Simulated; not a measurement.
# B2O3: the cell at several levels of theory

Aim: relax B2O3 (database structure) with PBE, r2SCAN and PBEsol and see how far the functionals disagree on the cell.

Program: an electronic-structure code. PAW datasets, plane waves, zero pressure. (Simulation; spin polarisation is off.)

## (1) The system as given

It is orthorhombic, Cmc2_1 (No. 36); a = 7.817 Å, b = 4.618 Å, c = 4.133 Å in the conventional setting, 7.46 Å³ an atom. Near B stand 4 O at 1.38–1.51 Å; near O stand 2 B at 1.38 Å; near O stand 3 B at 1.50–1.51 Å.

Structure file:

```cif
data_structure
_symmetry_space_group_name_H-M 'Cmc2_1'
_symmetry_Int_Tables_number 36
_cell_length_a 7.8173
_cell_length_b 4.6184
_cell_length_c 4.1334
_cell_angle_alpha 90.000
_cell_angle_beta 90.000
_cell_angle_gamma 90.000
_cell_volume 149.23
loop_
_atom_site_label
_atom_site_type_symbol
_atom_site_symmetry_multiplicity
_atom_site_Wyckoff_symbol
_atom_site_fract_x
_atom_site_fract_y
_atom_site_fract_z
_atom_site_occupancy
B1 B 8 b 0.16500 0.15944 0.56779 1
O1 O 4 a 0.50000 0.74512 0.50019 1
O2 O 8 b 0.79082 0.86970 0.41841 1
```

## (2) Relaxation with PBE

input.yaml reads:

```yaml
crystal:
  lattice:
    - [3.9086529575, -2.3092248122, 0.0]
    - [3.9086529575, 2.3092248122, 0.0]
    - [0.0, 0.0, 4.1334285]
  atoms:
    - { symbol: B, position: [0.32444873, 0.00555993, 0.43220547] }
    - { symbol: B, position: [0.67555127, 0.99444007, 0.93220547] }
    - { symbol: B, position: [0.00555993, 0.32444873, 0.93220547] }
    - { symbol: B, position: [0.99444007, 0.67555127, 0.43220547] }
    - { symbol: O, position: [0.24511893, 0.75488107, 0.49981437] }
    - { symbol: O, position: [0.75488107, 0.24511893, 0.99981437] }
    - { symbol: O, position: [0.66052302, 0.92112219, 0.58158635] }
    - { symbol: O, position: [0.33947698, 0.07887781, 0.08158635] }
    - { symbol: O, position: [0.92112219, 0.66052302, 0.08158635] }
    - { symbol: O, position: [0.07887781, 0.33947698, 0.58158635] }
kpoints:
  mp_grid: { grid: [6, 6, 6] }
hamiltonian:
  xc: pbe
scf:
  occupations: { method: fermi_dirac, width: 0.02 }
relax:
  f_tol: 0.005
  cell: {}
output:
  write_density: true
  write_potential: true
  elf: true
  volumetric_format: npy
```

Command:

```sh
$ dft run input.yaml --threads 4 --pin off --max-ram 6451MiB --backend cpu --events-out ev --progress --plain --runs-dir out
```

Further steps of the session: r2SCAN: cell and atoms; PBEsol: cell and atoms.

**Question.** What will these runs give? Wanted: for each run, a; b; c; volume; space group; SCF geometries.

As calculated:

| level | a (Å) | b (Å) | c (Å) | volume (Å³/atom) | space group | SCF geometries |
| --- | --- | --- | --- | --- | --- | --- |
| PBE | 7.870 | 4.669 | 4.169 | 7.659 | Cmc2_1 | 8 |
| r2SCAN | 7.808 | 4.617 | 4.132 | 7.448 | Cmc2_1 | 7 |
| PBEsol | 7.826 | 4.625 | 4.135 | 7.483 | Cmc2_1 | 8 |

What this shows: The first relaxation changed the volume by +2.6 % from the start. r2SCAN gives the smallest cell and PBE the largest; they differ by 2.8 % in volume, a mean of 0.9 % in length.

Wall time of the runs with 10 atoms in the input: PBEsol relaxation, 28 s; PBE relaxation, 40 s; r2SCAN relaxation, 59 s. They ran on 4 threads of AMD EPYC (Zen 3). This isn't a like-for-like benchmark. The hosts were shared with other jobs. The program was a development build.
